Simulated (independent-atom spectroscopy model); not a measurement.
Photoelectron survey of BaAu₅

Material: BaAu₅, density 14.648 g/cm³ (from a cell in the Crystallography Open Database). Peak areas are calculated for a homogeneous solid (computed cross sections, dipole angular factors, TPP-2M paths, tabulated binding energies of the elements, no chemical shifts). The TPP-2M gap parameter is set to 0, which shortens the paths if the solid is an insulator. Listed are full shells bound by more than 14 eV, with kinetic energy above 150 eV and area above 1 % of the strongest (a doublet is listed only if both partners pass the cuts on binding and kinetic energy, and then whole if its stronger partner passes 1 %); Auger lines and the 2s levels of N, O and F are left out, and shallow levels are bands in real solids.

Conditions: photon energy 1486.7 eV, 90° between source and analyser.

```csv
binding energy (eV),assignment,relative intensity
57.2,Au 5p3/2,11.7
74.2,Au 5p1/2,4.9
83.9,Au 4f7/2,90.2
87.6,Au 4f5/2,70.8
89.9,Ba 4d5/2,6.9
92.6,Ba 4d3/2,4.8
107.2,Au 5s,5.2
178.6,Ba 4p3/2,5.5
192.0,Ba 4p1/2,2.7
253.5,Ba 4s,2.3
335.1,Au 4d5/2,100.0
353.2,Au 4d3/2,66.4
546.3,Au 4p3/2,45.2
642.7,Au 4p1/2,15.2
762.1,Au 4s,13.4
780.5,Ba 3d5/2,29.7
795.7,Ba 3d3/2,20.1
1063.0,Ba 3p3/2,10.4
1137.0,Ba 3p1/2,4.2
1293.0,Ba 3s,2.5
```
